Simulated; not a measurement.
Input of a run:

File input.yaml:

```yaml
crystal:
  lattice:
    - [3.187, 0.0, 0.0]
    - [0.0, 3.187, 0.0]
    - [0.0, 0.0, 3.187]
  atoms:
    - { symbol: Ta, position: [0.5, 0.5, 0.5] }
    - { symbol: Ru, position: [0.0, 0.0, 0.0] }
hamiltonian:
  xc: r2scan
  pseudopotentials: { kind: paw_fr }
magnetization:
  noncollinear: true
  spin_orbit: true
kpoints:
  mp_grid: { grid: [6, 6, 6] }
  band_path:
    path:
      - [[0.0, 0.0, 0.0], [0.0, 0.5, 0.0], [0.5, 0.5, 0.0], [0.0, 0.0, 0.0], [0.5, 0.5, 0.5], [0.0, 0.5, 0.0]]
      - [[0.5, 0.5, 0.0], [0.5, 0.5, 0.5]]
    npoints: 14
scf:
  occupations: { method: fermi_dirac, width: 0.05 }
  n_extra_bands: 6
output:
  forces: true
  stress: true
  eigenvalues: true
  fatbands: true
  write_density: true
  write_potential: true
  elf: true
  volumetric_format: npy
```

Potentials or basis: built-in PAW.

The run is started by

```sh
$ dft run input.yaml --threads 2 --pin off --max-ram 5632MiB --backend cpu --events-out ev --progress --plain --runs-dir out
```

Question: What does it give for the band gap on the k mesh?

Answer: None (metal or under the smearing width).

Question: Predict the pressure.

Answer: -7.7 GPa.

Levels at the corners of the path, in eV from the Fermi level:
```
point  band 27  band 28  band 29  band 30  band 31  band 32
    Γ    -2.35    -2.35     1.11     1.11     1.11     1.11
    X    -2.39    -2.39    -1.54    -1.54    -0.14    -0.14
    M    -0.04    -0.04     0.16     0.16     0.59     0.59
    Γ    -2.35    -2.35     1.11     1.11     1.11     1.11
    R    -3.06    -3.06    -0.23    -0.23    -0.23    -0.23
    X    -2.39    -2.39    -1.54    -1.54    -0.14    -0.14
    M    -0.04    -0.04     0.16     0.16     0.59     0.59
    R    -3.06    -3.06    -0.23    -0.23    -0.23    -0.23
```

Caveat: the PAW data sets come from PBE, with cores solved anew for the run's functional, which leaves a small shift of forces and pressure.

Cost: the r2SCAN band structure with spin-orbit coupling behind this (2 atoms in its input) needed 27 s of wall time on 2 threads of Arm Neoverse V1, with a peak memory of 0.51 GiB. The host was shared, so the time is rough. The program was a development build.
